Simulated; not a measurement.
Runs of the program on BeNi. Symmetry: Pm-3m, No. 221, cubic system. Conventional cell: a = 2.587 Å, b = 2.587 Å, c = 2.587 Å, α = 90.00°, β = 90.00°, γ = 90.00°. Around Ni (site symmetry m-3m) lie 8 Be at 2.24 Å. Be (site symmetry m-3m) has 8 Ni at 2.24 Å as nearest neighbours. The cell comes from a database or a generator and needn't be the stable form of this composition.

```csv
spin,fixed moment (μB),pressure (GPa),moment (μB)
"collinear, ferromagnetic start",0.2,5.9,0.20
"collinear, ferromagnetic start",1.0,12.4,1.00
"collinear, ferromagnetic start",1.5,19.2,1.50
"collinear, ferromagnetic start",2.0,28.0,2.00
"collinear, ferromagnetic start",1.2,14.9,1.20
"collinear, ferromagnetic start",0.8,(a),0.80
"collinear, program default start",0.0,(b),0.00
"collinear, ferromagnetic start",0.5,7.3,0.50
```

Alike in all rows: task single point; level PBE; potentials or basis built-in PAW; cell as given; k mesh 9 × 9 × 9; cutoff (eV) 420; smearing fermi-dirac 0.05 eV.

Q: Fill in the values left out.

A: (a) 10.1; (b) 5.4.

Caveats: the total moment is fixed, so each spin has its own Fermi level; the thresholds are loose for stress; the pressure on the cell as given is tens of GPa (some runs).

Cost: 8 timed runs behind this (PBE single point; inputs of 2 atoms) took 0.39 to 0.79 s of wall time each (median 0.68 s), on 2 threads of Intel Xeon 6975P-C (Granite Rapids). Launch command: `dft run input.yaml --threads 2 --pin off --max-ram 5632MiB --backend cpu --events-out ev --progress --plain --runs-dir out`. The hosts were shared, and the program was a development build.
